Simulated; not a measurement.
Input for the program (plane-wave DFT), Li2S:

```yaml
crystal:
  lattice:
    - [0.0, 2.8351678429, 2.8351678429]
    - [2.8351678429, 0.0, 2.8351678429]
    - [2.8351678429, 2.8351678429, 0.0]
  atoms:
    - { symbol: Li, position: [0.75, 0.75, 0.75] }
    - { symbol: Li, position: [0.25, 0.25, 0.25] }
    - { symbol: S, position: [0.0, 0.0, 0.0] }
basis:
  ecutwfc: 420
  ecutrho_ratio: 2
kpoints:
  mp_grid: { grid: [3, 4, 2] }
hamiltonian:
  xc: pbe
scf:
  occupations: { method: gaussian, width: 0.1 }
  max_iter: 30
  convergence: { dr2_threshold: "1e-11 eV" }
output:
  forces: true
  stress: true
  eigenvalues: true
relax:
  adjacent_minimum: "off"
  f_tol: 0.04
  max_steps: 10
  cell: { p_target: 20 }
```

Command:

```bash
dft run input.yaml --threads 1 --pin off --max-ram 1331MiB --backend cpu --events-out ev --progress --plain --runs-dir out
```

From the log (HF is the Harris–Foulkes energy, dr2 the density residual in eV):

```text
SCF iter   3: HF=-1315.396371 eV  Δρ=4.67e-4  dr2=9.32e-5
SCF iter   4: HF=-1315.396619 eV  Δρ=1.29e-4  dr2=8.60e-6
   ...
SCF 1 converged in 7 iterations: F = -1315.396625 eV  dr2 = 6.32e-12
relax step   1: F+E_penalty+E_count = -1315.39662534 eV  Δ(F+E_penalty+E_count) = +0.000e0 eV  max|allowed force component| = 2.933e-2 eV/Å  Δτ_max = 0.0000 Å  P = +1.323 GPa  Ω = 45.579 Å³  (7 SCF iters, accepted)
Crystal: 3 atoms, lattice volume = 39.730 Å³
Basis set: ecut = 420 eV, 749 PW (Γ), exchange–correlation on 48×48×48 points (8 copies of the dense FFT grid, shifted against one another)
Initial density: handed on by an earlier stage of this run
SCF 2 converged in 7 iterations: F = -1315.223467 eV  dr2 = 3.33e-12
relax step   2: F+E_penalty+E_count = -1315.22346674 eV  Δ(F+E_penalty+E_count) = +1.732e-1 eV  max|allowed force component| = 3.341e-2 eV/Å  Δτ_max = 0.0070 Å  P = +9.305 GPa  Ω = 39.730 Å³  energy of the carried Pulay correction = +8.595e-5 eV  (7 SCF iters, accepted)
Crystal: 3 atoms, lattice volume = 35.110 Å³
Basis set: ecut = 420 eV, 673 PW (Γ), exchange–correlation on 48×48×48 points (8 copies of the dense FFT grid, shifted against one another)
SCF 3 converged in 7 iterations: F = -1314.820924 eV  dr2 = 2.98e-12
relax step   3: F+E_penalty+E_count = -1314.82092433 eV  Δ(F+E_penalty+E_count) = +4.025e-1 eV  max|allowed force component| = 5.145e-2 eV/Å  Δτ_max = 0.0184 Å  P = +20.349 GPa  Ω = 35.110 Å³  energy of the carried Pulay correction = +1.625e-4 eV  (7 SCF iters, accepted)
Crystal: 3 atoms, lattice volume = 35.180 Å³
Basis set: ecut = 420 eV, 675 PW (Γ), exchange–correlation on 48×48×48 points (8 copies of the dense FFT grid, shifted against one another)
SCF 4 converged in 6 iterations: F = -1314.831732 eV  dr2 = 4.46e-12
relax step   4: F+E_penalty+E_count = -1314.83173164 eV  Δ(F+E_penalty+E_count) = -1.081e-2 eV  max|allowed force component| = 1.119e-2 eV/Å  Δτ_max = 0.0118 Å  P = +20.042 GPa  Ω = 35.180 Å³  energy of the carried Pulay correction = +1.611e-4 eV  (6 SCF iters, accepted)
Crystal: 3 atoms, lattice volume = 35.186 Å³
SCF 5 converged in 6 iterations: F = -1314.832488 eV  dr2 = 5.98e-13
relax step   5: F+E_penalty+E_count = -1314.83248793 eV  Δ(F+E_penalty+E_count) = -7.563e-4 eV  max|allowed force component| = 5.021e-4 eV/Å  Δτ_max = 0.0028 Å  P = +20.004 GPa  Ω = 35.186 Å³  energy of the carried Pulay correction = +1.610e-4 eV  (6 SCF iters, accepted)
eigensolver tolerance schedule: the retry pair's looser diagonalisation over-reported the residual by 529.73 of it (diagonalisation noise at 0.18 of the residual, at the tolerance the schedule requests for it); recorded, not acted on — ethr = c·dr2/N_el stays at c = 1.0e-1
SCF iter   4: HF=-1314.832278 eV  Δρ=1.59e-6  dr2=2.01e-10
SCF iter   5: HF=-1314.832278 eV  Δρ=2.08e-7  dr2=2.17e-11
SCF iter   6: F=-1314.832278 eV  HF=-1314.832278 eV  Δρ=3.80e-8  dr2=1.85e-13
SCF 6 converged in 6 iterations: F = -1314.832278 eV  dr2 = 1.85e-13
relax step   6: F+E_penalty+E_count = -1314.83227799 eV  Δ(F+E_penalty+E_count) = +2.099e-4 eV  max|allowed force component| = 5.033e-4 eV/Å  Δτ_max = 0.0000 Å  P = +20.008 GPa  Ω = 35.186 Å³  stress off target by 1.38e-2 GPa SCF on the basis re-selected at this cell (its energy is not comparable with the rows above) (6 SCF iters)
SCF converged after 6 iterations
Free energy (F): -1314.832278 eV
E sigma→0 (E₀):  -1314.832278 eV
Fermi energy:    6.255634 eV
--- Forces (eV/Å), atoms counted from 1 ---
  atom   1  Li    -0.00018088     0.00011123    -0.00050326
  atom   2  Li     0.00018088    -0.00011123     0.00050326
  atom   3  S      0.00000000     0.00000000     0.00000000
--- Stress (GPa, compression-positive) ---
       20.005837      -0.001950       0.003263
       -0.001950      20.012198      -0.001929
        0.003263      -0.001928      20.005445
  P = ⅓ Tr σ = 20.0078 GPa (200.078 kbar)
```

These settings were drawn at random to show what each does; none of the numbers is a converged property of the crystal.

Wall time of the runs with 3 atoms in the input: PBE single point, 1.7 s; PBE cell relaxation, 13 s. They ran on one thread (processor not recorded). Each time covers all that its run computed. The program was a development build.
